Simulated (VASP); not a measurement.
Runs of VASP 6.6.1 on ZrTi. It takes space group P4/mmm (No. 123, tetragonal). The conventional cell has a = 3.112 Å, b = 3.112 Å, c = 4.198 Å, α = 90.00°, β = 90.00°, γ = 90.00°. Zr (site symmetry 4/mmm) is surrounded by 8 Ti at 3.04 Å and 4 Zr at 3.11 Å. Ti (site symmetry 4/mmm) has 8 Zr at 3.04 Å and 4 Ti at 3.11 Å as nearest neighbours. The cell comes from a database or a generator and needn't be the stable form of this composition.

| task | level | cell | k mesh | cutoff (eV) | optimiser | ions in elastic constants | gap on the mesh (eV) | pressure (GPa) | relaxed volume (Å³/atom) |
| --- | --- | --- | --- | --- | --- | --- | --- | --- | --- |
| relaxation of cell and atoms | r2SCAN+D4 | relaxed | 9 × 9 × 6 | 600 | - | - | none | 0.0 | 20.27 |
| relaxation of the atoms | r2SCAN | atoms relaxed from: atoms moved at random, drawn with an rms of 0.05 Å | 9 × 9 × 6 | 520 | FIRE | - | none | 0.1 | - |
| relaxation of cell and atoms | LAK | relaxed | 9 × 9 × 6 | 600 | - | - | none | 0.0 | (a) |
| relaxation of cell and atoms | r2SCAN | relaxed | 9 × 9 × 6 | 600 | - | - | none | 0.0 | 20.36 |

Alike in all rows: potentials or basis VASP PAW PBE potentials, release 64 (Zr_sv, Ti_sv); no spin polarisation; smearing methfessel-paxton 0.1 eV.

Q: Fill in the values left out.

A: (a) 21.59.

Caveats: the PAW data sets were made with another functional, which shifts forces and pressure a little; pairwise dispersion overbinds metals, which lowers pressure and volume (some runs).

A k mesh can miss the band edges, and the runs leave out spin-orbit coupling on Zr.

A gap of «none» marks a metal or a gap under the smearing width.

Wall-clock times with 2 atoms in the input: r2SCAN+D4 cell relaxation, 4.2 min; r2SCAN cell relaxation, 4.6 min; LAK cell relaxation, 18 min; r2SCAN relaxation, 21 min. They ran on one MPI rank of Intel Xeon 6975P-C (Granite Rapids). This isn't a like-for-like benchmark. The hosts were shared, so the times are rough.
